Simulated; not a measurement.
# ScAl₃C₃: reading a single point

```yaml
crystal:
  lattice:
    - [3.36307, 0.00000, 0.00000]
    - [-1.68153, 2.91251, 0.00000]
    - [0.00000, 0.00000, 16.81634]
  atoms:
    - { symbol: C, position: [0.33330, 0.66670, 0.25000] }
    - { symbol: C, position: [0.66660, 0.33330, 0.75000] }
    - { symbol: C, position: [0.33330, 0.66670, 0.58760] }
    - { symbol: C, position: [0.66660, 0.33330, 0.08760] }
    - { symbol: C, position: [0.33330, 0.66670, 0.91240] }
    - { symbol: C, position: [0.66670, 0.33340, 0.41240] }
    - { symbol: Sc, position: [0.00000, 0.00000, 0.00000] }
    - { symbol: Sc, position: [0.00000, 0.00000, 0.50000] }
    - { symbol: Al, position: [0.33330, 0.66670, 0.12930] }
    - { symbol: Al, position: [0.66660, 0.33330, 0.62930] }
    - { symbol: Al, position: [0.33330, 0.66670, 0.37070] }
    - { symbol: Al, position: [0.66670, 0.33340, 0.87070] }
    - { symbol: Al, position: [0.33330, 0.66670, 0.75000] }
    - { symbol: Al, position: [0.66660, 0.33330, 0.25000] }
```

Single point with r2SCAN, no spin polarisation. Cutoff 500 eV, PAW datasets, 11×11×2 Γ-centred k mesh, fermi-dirac filling (width 0.1 eV).

Q: Is the cell too large or too small?

A: The pressure is -2.7 GPa (compression positive), so with the atoms held at these fractions the cell would first shrink.

Q: What is the character of the valence top and the conduction bottom?

A: Within 0.7 eV of the edges, the states project mainly on C p (87 %) below the gap and on Sc d (65 %) and C p (15 %) above it.

Q: Where is the largest force?

A: The largest is on C3 (and as large on other atoms): 0.17 eV/Å, components (0.00, 0.00, -0.17). It makes 110° with the line to a nearest neighbour, Al10 at 2.06 Å.

Q: Metal or insulator? Give the gap.

A: The gap is 0.26 eV, indirect (the least direct gap found is 1.69 eV).

Origin: a database entry at a rescaled volume. Caveats: the gap is not wide against the smearing.

Timing: the run behind this (14 atoms in its input) needed 68 s (wall time) on one thread (processor not recorded). The program was a development build.
